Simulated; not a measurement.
Ga2S3: pressure against volume

Ga2S3, Imm2, a = 3.676 Å, b = 11.134 Å, c = 5.358 Å. The structure is a Materials Project entry; whether it is the stable form wasn't checked. The program: r2SCAN, PAW, 500 eV, Γ-centred 10×10×10 mesh on 5 atoms, Gaussian smearing 0.02 eV; no spin polarisation. Shape and atoms are relaxed at each volume; pressure is positive in compression.

```tsv
V (Å³/atom)	P (GPa)
20.616	2.66
21.274	1.18
21.932	-0.01
22.590	-0.96
23.248	?
```

Problem. Take V0 = 21.932 Å³/atom, count pressures from its P0 = -0.01 GPa, fit the third-order Birch–Murnaghan form to the other rows, and predict the missing pressure.

Solution. With the Eulerian strain f = ½[(V0/V)^(2/3) − 1] and y = (P − P0)/[3f(1 + 2f)^(5/2)], the form is the line y = B0 + 1.5 B0 (B0′ − 4) f. Rows (f, y): 0.02106, 38.1; 0.01026, 36.7; -0.00976, 34.1. Means f = 0.007187, y = 36.300; Σ(Δf)² = 0.0004891, ΣΔfΔy = 0.06348; the slope is their ratio. y = 35.37 + 129.8 f GPa, so B0 = 35.4 GPa and B0′ = 4 + 2 × (129.8)/(3 × 35.37) = 6.45. At V = 23.248, f = -0.01905, y = 32.90 and P = -1.72 GPa. The run gave -1.76 GPa, so the fit is 0.04 GPa too high, a small miss on the scale of the series. The form still works here, 33 % of the fitted range beyond its end.

Wall-clock times with 5 atoms in the input, where recorded: r2SCAN cell relaxation, 2.6 min; r2SCAN fixed-volume relaxation (4 runs), 2.9 to 4.2 min each. They ran on one thread (processor not recorded). The times give a sense of scale, and aren't a controlled comparison. The program was a development build.
